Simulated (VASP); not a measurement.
RbCl, 2 atoms in the cell. Symmetry: Pm-3m, No. 221, cubic system. The conventional cell has a = 3.936 Å, b = 3.936 Å, c = 3.936 Å, α = 90.00°, β = 90.00°, γ = 90.00°. Around Rb (site symmetry m-3m) lie 8 Cl at 3.41 Å. Cl (site symmetry m-3m) has 8 Rb at 3.41 Å as nearest neighbours. Measurements of this composition are mostly on another form, of space group No. 225.

```yaml
Program: VASP 6.6.1
Task: Berry-phase polarisation
Functional: RPBE
Dispersion: D3(BJ)
Potentials_or_basis: VASP PAW PBE potentials, release 64 (Rb_sv, Cl)
Cutoff: 520 eV
k_mesh: 7 × 7 × 7
Occupations: gaussian, width 0.1 eV
Spin: no spin polarisation
Further_INCAR_settings: ALGO = Normal; EDIFF = 1e-07
```

Potentials or basis: VASP PAW PBE potentials, release 64 (Rb_sv, Cl).

Run with:

```console
$ cat potpaw_PBE.64/Rb_sv/POTCAR potpaw_PBE.64/Cl/POTCAR > POTCAR
$ mpirun -np 1 vasp_std > vasp.out
```

Hardware: 1 thread of Intel(R) Xeon(R) Platinum 8488C (Sapphire Rapids), with other jobs on the host.

Q: How long does it take, and how much memory?

A: Run time: 32 s on 1 thread of Intel(R) Xeon(R) Platinum 8488C (Sapphire Rapids), with other jobs on the host, peak memory 0.2 GiB. Counts: scf iterations 14, k points 20.
